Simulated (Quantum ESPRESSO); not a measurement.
# HgF2 (Fm-3m) in Quantum ESPRESSO: equation of state

How stiff is HgF2 in PBE, and what volume does it want? The cell is scaled to several volumes.

Program: Quantum ESPRESSO 7.5. These are calculated values, not measurements. Logs are shortened: lines on timing, memory, paths and dates and some standing lists are left out, and cuts for length are marked.

## (1) The structure

Symmetry: Fm-3m, No. 225, cubic system. Conventional cell: a = 5.540 Å, b = 5.540 Å, c = 5.540 Å, α = 90.00°, β = 90.00°, γ = 90.00°. Hg (site symmetry m-3m) has 8 F at 2.40 Å as nearest neighbours. F (site symmetry -43m) is surrounded by 4 Hg at 2.40 Å.

## (2) Single point, PBE, 13.32 Å³/atom

Contents of pw.in:

```
&CONTROL
  calculation = 'scf'
  prefix = 'pwscf'
  outdir = './tmp'
  pseudo_dir = './pseudo'
  tprnfor = .true.
  tstress = .true.
  disk_io = 'nowf'
/
&SYSTEM
  ibrav = 0
  nat = 3
  ntyp = 2
  ecutwfc = 60
  ecutrho = 440
  nbnd = 25
  occupations = 'smearing'
  smearing = 'fd'
  degauss = 0.00367493
/
&ELECTRONS
  conv_thr = 6d-10
  electron_maxstep = 120
  mixing_beta = 0.5
/
ATOMIC_SPECIES
Hg   200.5920 Hg_ONCV_PBE-1.0.oncvpsp.upf
F     18.9984 f_pbe_v1.4.uspp.F.UPF
CELL_PARAMETERS angstrom
   0.0000000000    2.7134535211    2.7134535211
   2.7134535211    0.0000000000    2.7134535211
   2.7134535211    2.7134535211    0.0000000000
ATOMIC_POSITIONS crystal
Hg     0.0000000000    0.0000000000    0.0000000000
F      0.7500000000    0.7500000000    0.7500000000
F      0.2500000000    0.2500000000    0.2500000000
K_POINTS automatic
8 8 8 0 0 0
```

Potentials or basis: SSSP 1.3 efficiency PBE.

Command:

```
$ OMP_NUM_THREADS=1 pw.x -in pw.in > pw.out
```

pw.out:

```text
This program is part of the open-source Quantum ESPRESSO suite
     for quantum simulation of materials; please cite
         "P. Giannozzi et al., J. Phys.:Condens. Matter 21 395502 (2009);
         "P. Giannozzi et al., J. Phys.:Condens. Matter 29 465901 (2017);
         "P. Giannozzi et al., J. Chem. Phys. 152 154105 (2020);
     in publications or presentations arising from this work. More details at

     Message from routine setup:
     using ibrav=0 with symmetry is DISCOURAGED, use correct ibrav instead

     G-vector sticks info
     --------------------
     sticks:   dense  smooth     PW     G-vecs:    dense   smooth      PW
     Sum        1597     859    253                42087    16865    2741

     Using Slab Decomposition

     bravais-lattice index     =            0
     lattice parameter (alat)  =       7.2516  a.u.
     unit-cell volume          =     269.6459 (a.u.)^3
     number of atoms/cell      =            3
     number of atomic types    =            2
     number of electrons       =        34.00
     number of Kohn-Sham states=           25
     kinetic-energy cutoff     =      60.0000  Ry
     charge density cutoff     =     440.0000  Ry
     scf convergence threshold =      6.0E-10
     mixing beta               =       0.5000
     number of iterations used =            8  plain     mixing
     Exchange-correlation=  SLA  PW   PBX  PBC
                           (   1   4   3   4   0   0   0)

     celldm(1)=   7.251640  celldm(2)=   0.000000  celldm(3)=   0.000000
     celldm(4)=   0.000000  celldm(5)=   0.000000  celldm(6)=   0.000000

     crystal axes: (cart. coord. in units of alat)
               a(1) = (   0.000000   0.707107   0.707107 )
               a(2) = (   0.707107   0.000000   0.707107 )
               a(3) = (   0.707107   0.707107   0.000000 )

     reciprocal axes: (cart. coord. in units 2 pi/alat)
               b(1) = ( -0.707107  0.707107  0.707107 )
               b(2) = (  0.707107 -0.707107  0.707107 )
               b(3) = (  0.707107  0.707107 -0.707107 )

     PseudoPot. # 1 for Hg read from file:
     Hg_ONCV_PBE-1.0.oncvpsp.upf
     Pseudo is Norm-conserving, Zval = 20.0
     Generated using ONCVPSP code by D. R. Hamann
     Using radial grid of 1262 points,  8 beta functions with:
                l(1) =   0
                l(2) =   0
                l(3) =   1
                l(4) =   1
                l(5) =   2
                l(6) =   2
                l(7) =   3
                l(8) =   3

     PseudoPot. # 2 for F  read from file:
     f_pbe_v1.4.uspp.F.UPF
     Pseudo is Ultrasoft, Zval =  7.0
     Generated by new atomic code, or converted to UPF format
     Using radial grid of  799 points,  4 beta functions with:
                l(1) =   0
                l(2) =   0
                l(3) =   1
                l(4) =   1
     Q(r) pseudized with  8 coefficients,  rinner =    0.950   0.950   0.950

     atomic species   valence    mass     pseudopotential
     Hg               20.00   200.59200     Hg( 1.00)
     F                 7.00    18.99840     F ( 1.00)

     48 Sym. Ops., with inversion, found

   Cartesian axes

     site n.     atom                  positions (alat units)
         1        Hg     tau(   1) = (   0.0000000   0.0000000   0.0000000  )
         2        F      tau(   2) = (   1.0606602   1.0606602   1.0606602  )
         3        F      tau(   3) = (   0.3535534   0.3535534   0.3535534  )

     number of k points=    29  Fermi-Dirac smearing, width (Ry)=  0.0037
                       cart. coord. in units 2pi/alat
        k(    1) = (   0.0000000   0.0000000   0.0000000), wk =   0.0039062
        k(    2) = (   0.0883883   0.0883883  -0.0883883), wk =   0.0312500
        k(    3) = (   0.1767767   0.1767767  -0.1767767), wk =   0.0312500
        k(    4) = (   0.2651650   0.2651650  -0.2651650), wk =   0.0312500
        k(    5) = (  -0.3535534  -0.3535534   0.3535534), wk =   0.0156250
        k(    6) = (   0.1767767   0.0000000   0.0000000), wk =   0.0234375
[... 21 lines left out ...]
        k(   28) = (  -0.7071068   0.1767767  -0.0000000), wk =   0.0468750
        k(   29) = (  -0.7071068   0.3535534   0.0000000), wk =   0.0234375

     Dense  grid:    42087 G-vectors     FFT dimensions: (  50,  50,  50)

     Smooth grid:    16865 G-vectors     FFT dimensions: (  36,  36,  36)

     Initial potential from superposition of free atoms

     starting charge      33.9999, renormalised to      34.0000
     Starting wfcs are   18 randomized atomic wfcs +    7 random wfcs

     Self-consistent Calculation

     iteration #  1     ecut=    60.00 Ry     beta= 0.50
     Davidson diagonalization with overlap
     ethr =  1.00E-02,  avg # of iterations =  6.4

     total energy              =    -407.21044467 Ry
     estimated scf accuracy    <       0.41011804 Ry

     iteration #  2     ecut=    60.00 Ry     beta= 0.50
     Davidson diagonalization with overlap
     ethr =  1.21E-03,  avg # of iterations =  2.1
[... 43 lines left out ...]
     total energy              =    -407.35468757 Ry
     estimated scf accuracy    <       0.00000001 Ry

     iteration #  9     ecut=    60.00 Ry     beta= 0.50
     Davidson diagonalization with overlap
     ethr =  3.66E-11,  avg # of iterations =  2.0

     End of self-consistent calculation

          k = 0.0000 0.0000 0.0000 (  2085 PWs)   bands (ev):

  -103.4597 -51.8283 -51.8283 -51.8283 -13.4906 -12.4111   2.4940   2.4940
     2.4940   4.7120   4.7120   6.3087   6.3087   6.3087   8.1346   8.1346
     8.1346   9.0560  20.0681  20.0681  20.0681  24.0214  28.3069  28.3069
    30.8634

          k = 0.0884 0.0884-0.0884 (  2112 PWs)   bands (ev):

  -103.4597 -51.8288 -51.8284 -51.8284 -13.4389 -12.4541   2.5730   2.5730
     2.6998   4.6451   4.6451   5.7653   6.2981   6.2981   7.8875   8.0813
     8.0813   9.7618  19.1238  20.3026  20.3026  25.3513  27.6945  27.6945
    30.1520
[... 15 lines left out ...]
          k =-0.3536-0.3536 0.3536 (  2120 PWs)   bands (ev):

  -103.4597 -51.8315 -51.8288 -51.8288 -12.9645 -12.8656   3.0011   3.0011
     4.0915   4.8272   4.8272   5.0620   5.1829   5.4811   5.4811   7.9949
     7.9949  12.9891  16.4050  21.8634  21.8634  25.8828  26.2367  26.2367
    28.4842

          k = 0.1768 0.0000 0.0000 (  2105 PWs)   bands (ev):

  -103.4597 -51.8288 -51.8285 -51.8285 -13.4227 -12.4669   2.5995   2.5995
     2.7765   4.4200   4.7404   5.8062   6.2267   6.2267   7.9912   7.9912
     8.0282   9.9175  18.9701  20.3184  20.3184  25.5169  27.1405  28.2273
    30.6564

          k = 0.2652 0.0884-0.0884 (  2106 PWs)   bands (ev):

  -103.4597 -51.8296 -51.8287 -51.8286 -13.3164 -12.5529   2.7625   2.7704
     3.2267   4.0753   4.7410   5.2569   6.0471   6.1957   7.5426   7.8994
     7.9500  10.9578  18.0254  20.6917  20.7193  25.1712  27.7175  28.1020
    29.8541
[... 22 lines left out ...]
          k =-0.0884-0.2652 0.2652 (  2111 PWs)   bands (ev):

  -103.4597 -51.8303 -51.8290 -51.8286 -13.2102 -12.6413   2.8357   2.9463
     3.6883   4.3015   4.3472   4.8515   5.8626   6.1798   7.0037   7.7346
     7.9927  11.8170  17.4862  20.6412  21.3844  25.5442  26.1781  28.4184
    29.3317

          k = 0.0000-0.1768 0.1768 (  2111 PWs)   bands (ev):

  -103.4597 -51.8293 -51.8287 -51.8284 -13.3595 -12.5192   2.6723   2.7107
     3.0339   4.4431   4.6084   5.2870   6.1428   6.3233   7.7242   7.7685
     8.0635  10.5895  18.3563  20.4099  20.7193  26.2685  26.7696  27.7089
    30.3187

          k = 0.3536 0.0000 0.0000 (  2085 PWs)   bands (ev):

  -103.4597 -51.8299 -51.8289 -51.8289 -13.2535 -12.5978   2.9208   2.9208
     3.4862   3.5349   4.8098   5.4634   5.8373   5.8373   7.6985   7.8014
     7.8014  11.4527  17.6558  20.8706  20.8706  23.6357  28.0319  29.2928
    30.1378

          k = 0.4419 0.0884-0.0884 (  2108 PWs)   bands (ev):

  -103.4597 -51.8306 -51.8292 -51.8291 -13.1360 -12.6877   3.0013   3.1560
     3.2664   4.1088   4.8469   5.0089   5.4742   5.7938   7.3102   7.6671
     7.8027  12.3949  17.2591  20.8428  21.2371  22.6822  27.7742  28.7636
    30.0999
[... 8 lines left out ...]
          k =-0.0884-0.4419 0.4419 (  2122 PWs)   bands (ev):

  -103.4597 -51.8309 -51.8300 -51.8290 -12.9377 -12.8638   2.9411   3.4324
     3.5657   4.2251   4.5244   4.9615   5.7119   5.7470   6.3796   7.4063
     7.8715  13.3174  17.4579  19.5496  21.9144  23.1261  26.8976  28.6779
    28.9279

          k = 0.0000-0.3536 0.3536 (  2119 PWs)   bands (ev):

  -103.4597 -51.8306 -51.8297 -51.8288 -13.0761 -12.7469   2.9232   3.2499
     3.8698   4.1090   4.2798   4.8400   5.6268   6.0440   6.8885   7.3647
     7.9177  12.7059  17.4590  19.9205  21.8438  24.1680  26.1545  28.9527
    29.4414

          k = 0.5303-0.0000 0.0000 (  2104 PWs)   bands (ev):

  -103.4597 -51.8311 -51.8293 -51.8293 -13.0765 -12.7237   2.6016   3.4570
     3.4570   4.5093   4.8802   5.0951   5.0951   5.3696   7.1585   7.7867
     7.7867  12.9401  17.0068  21.0871  21.3489  21.3489  27.8310  28.1061
    30.2668

          k =-0.0884-0.6187 0.6187 (  2125 PWs)   bands (ev):

  -103.4597 -51.8313 -51.8297 -51.8294 -13.0030 -12.7800   2.4468   3.7389
     3.7709   4.4252   4.5370   5.0369   5.0970   5.5587   6.8411   7.6148
     7.8095  13.4930  17.1887  19.7720  21.5532  21.7312  27.8569  27.9589
    29.6011

          k = 0.0000-0.5303 0.5303 (  2129 PWs)   bands (ev):

  -103.4597 -51.8310 -51.8302 -51.8293 -12.9338 -12.8492   2.6341   3.6917
     3.8047   4.1389   4.3010   5.0811   5.4192   6.0517   6.4216   7.3270
     7.8257  13.6101  18.0678  18.5916  21.7694  22.1788  28.2268  28.2413
    28.2605

          k =-0.7071 0.0000 0.0000 (  2100 PWs)   bands (ev):

  -103.4597 -51.8315 -51.8295 -51.8295 -13.0006 -12.7745   2.2635   4.0346
     4.0346   4.4103   4.4103   4.9097   5.1016   5.3424   6.7481   7.8119
     7.8119  13.6605  16.9547  19.8126  21.5251  21.5251  27.6471  27.7460
    30.0818

          k = 0.3536 0.1768 0.0000 (  2111 PWs)   bands (ev):

  -103.4597 -51.8302 -51.8291 -51.8288 -13.2024 -12.6422   2.8957   3.0109
     3.6697   3.7492   4.7514   4.9174   5.7838   6.0918   7.4331   7.5110
     7.9220  11.8770  17.5456  20.5781  21.2215  24.1218  27.2214  29.5053
    29.5857

          k =-0.2652-0.4419 0.6187 (  2115 PWs)   bands (ev):

  -103.4597 -51.8309 -51.8295 -51.8290 -13.0546 -12.7625   3.0014   3.2329
     3.5213   4.4026   4.4541   4.8653   5.4991   5.9161   6.7666   7.5003
     7.8926  12.8527  17.2635  20.3558  21.4216  23.6879  26.7138  28.9916
    29.2570
[... 15 lines left out ...]
          k =-0.0884-0.4419 0.6187 (  2126 PWs)   bands (ev):

  -103.4597 -51.8309 -51.8301 -51.8294 -12.9397 -12.8464   2.8042   3.3776
     3.7366   4.2193   4.3963   5.0270   5.6282   5.9094   6.5993   7.1424
     7.8642  13.5474  17.8388  19.3424  20.5496  23.2957  27.2654  28.3560
    28.4622

          k = 0.0000-0.3536 0.5303 (  2128 PWs)   bands (ev):

  -103.4597 -51.8307 -51.8303 -51.8292 -12.9452 -12.8484   3.0242   3.2402
     3.6180   4.1645   4.4833   4.9758   5.8068   5.8239   6.5874   7.1361
     7.8708  13.4131  17.8507  19.2948  20.8942  23.6434  26.6761  28.6183
    28.6391

          k =-0.7071 0.1768-0.0000 (  2128 PWs)   bands (ev):

  -103.4597 -51.8313 -51.8298 -51.8295 -12.9685 -12.8086   2.4649   3.8270
     4.0428   4.0518   4.2616   5.0272   5.5356   5.6074   6.7024   7.3749
     7.8515  13.6719  17.5669  19.3395  20.6864  22.5947  27.9707  27.9725
    28.5433

          k =-0.7071 0.3536 0.0000 (  2148 PWs)   bands (ev):

  -103.4597 -51.8305 -51.8305 -51.8295 -12.8896 -12.8896   2.9525   3.1191
     4.0512   4.1171   4.1171   5.0494   5.8059   6.4317   6.4317   6.6594
     7.8882  13.6836  19.0368  19.0368  19.0474  23.8821  26.8609  28.2368
    28.2368

     the Fermi energy is     8.6714 ev

!    total energy              =    -407.35468757 Ry
     estimated scf accuracy    <          4.4E-10 Ry
     smearing contrib. (-TS)   =      -0.00000015 Ry
     internal energy E=F+TS    =    -407.35468742 Ry

     The total energy is F=E-TS. E is the sum of the following terms:
     one-electron contribution =    -195.28778841 Ry
     hartree contribution      =     111.09837722 Ry
     xc contribution           =     -46.32106401 Ry
     ewald contribution        =    -276.84421223 Ry

     convergence has been achieved in   9 iterations

     Forces acting on atoms (cartesian axes, Ry/au):

     atom    1 type  1   force =     0.00000000   -0.00000000   -0.00000000
     atom    2 type  2   force =    -0.00000000   -0.00000000   -0.00000000
     atom    3 type  2   force =     0.00000000    0.00000000    0.00000000

     Total force =     0.000000     Total SCF correction =     0.000000

     Computing stress (Cartesian axis) and pressure

          total   stress  (Ry/bohr**3)                   (kbar)     P=      131.53
   0.00089413   0.00000000   0.00000000          131.53        0.00        0.00
   0.00000000   0.00089413  -0.00000000            0.00      131.53       -0.00
   0.00000000   0.00000000   0.00089413            0.00        0.00      131.53

=------------------------------------------------------------------------------=
   JOB DONE.
=------------------------------------------------------------------------------=
```

Wall time 28 s (1 thread of Arm Neoverse V1, shared host); peak memory 0.12 GiB.

What came out:

| Quantity | Value |
| --- | --- |
| Free energy | -5542.3429 eV |
| Pressure | 13.2 GPa |
| Band gap on the k mesh | 0.92 eV, direct |

Caveat: spin-orbit coupling is left out, which moves the levels of the heavy elements.

## (3) Single point, PBE, 13.60 Å³/atom

pw.in, as its differences from that of step 2:

```diff
@@ -29,5 +29,5 @@
 CELL_PARAMETERS angstrom
-   0.0000000000    2.7134535211    2.7134535211
-   2.7134535211    0.0000000000    2.7134535211
-   2.7134535211    2.7134535211    0.0000000000
+   0.0000000000    2.7325629784    2.7325629784
+   2.7325629784    0.0000000000    2.7325629784
+   2.7325629784    2.7325629784    0.0000000000
 ATOMIC_POSITIONS crystal
```

Potentials or basis: SSSP 1.3 efficiency PBE.

Command:

```
$ OMP_NUM_THREADS=1 pw.x -in pw.in > pw.out
```

It took 31 s on 1 thread of Arm Neoverse V1, shared host; peak memory 0.13 GiB.

The run converged. Its results:

```
Free energy            : -5542.4050 eV
Pressure               : 10.2 GPa
Band gap on the k mesh : 0.92 eV, direct
```

Caveat: spin-orbit coupling is left out, which moves the levels of the heavy elements.

## (4) Single point, PBE, 13.89 Å³/atom

pw.in, as its differences from that of step 3:

```diff
@@ -29,5 +29,5 @@
 CELL_PARAMETERS angstrom
-   0.0000000000    2.7325629784    2.7325629784
-   2.7325629784    0.0000000000    2.7325629784
-   2.7325629784    2.7325629784    0.0000000000
+   0.0000000000    2.7514088358    2.7514088358
+   2.7514088358    0.0000000000    2.7514088358
+   2.7514088358    2.7514088358    0.0000000000
 ATOMIC_POSITIONS crystal
```

Command:

```
$ OMP_NUM_THREADS=1 pw.x -in pw.in > pw.out
```

It took 31 s on 1 thread of Arm Neoverse V1, shared host; peak memory 0.13 GiB.

It converged, with:

```
Free energy            : -5542.4522 eV
Pressure               : 7.5 GPa
Band gap on the k mesh : 0.92 eV, direct
```

Caveat: spin-orbit coupling is left out, which moves the levels of the heavy elements.

## (5) Single point, PBE, 14.17 Å³/atom

pw.in, as its differences from that of step 4:

```diff
@@ -29,5 +29,5 @@
 CELL_PARAMETERS angstrom
-   0.0000000000    2.7514088358    2.7514088358
-   2.7514088358    0.0000000000    2.7514088358
-   2.7514088358    2.7514088358    0.0000000000
+   0.0000000000    2.7700000000    2.7700000000
+   2.7700000000    0.0000000000    2.7700000000
+   2.7700000000    2.7700000000    0.0000000000
 ATOMIC_POSITIONS crystal
```

Command:

```
$ OMP_NUM_THREADS=1 pw.x -in pw.in > pw.out
```

Wall time 32 s (1 thread of Arm Neoverse V1, shared host); peak memory 0.13 GiB.

Results (log left out):

```
Free energy            : -5542.4861 eV
Pressure               : 5.2 GPa
Band gap on the k mesh : 0.92 eV, direct
```

Caveat: spin-orbit coupling is left out, which moves the levels of the heavy elements.

## (6) Single point, PBE, 14.45 Å³/atom

pw.in, as its differences from that of step 5:

```diff
@@ -29,5 +29,5 @@
 CELL_PARAMETERS angstrom
-   0.0000000000    2.7700000000    2.7700000000
-   2.7700000000    0.0000000000    2.7700000000
-   2.7700000000    2.7700000000    0.0000000000
+   0.0000000000    2.7883449055    2.7883449055
+   2.7883449055    0.0000000000    2.7883449055
+   2.7883449055    2.7883449055    0.0000000000
 ATOMIC_POSITIONS crystal
```

Potentials or basis: SSSP 1.3 efficiency PBE.

Command:

```
$ OMP_NUM_THREADS=1 pw.x -in pw.in > pw.out
```

It took 39 s on 1 thread of Arm Neoverse V1, shared host; peak memory 0.13 GiB.

The run converged. Its results:

| Item | Value |
| --- | --- |
| Free energy | -5542.5081 eV |
| Pressure | 3.0 GPa |
| Band gap on the k mesh | 0.92 eV, direct |

Caveat: spin-orbit coupling is left out, which moves the levels of the heavy elements.

(Continued in part 2 of 2.)
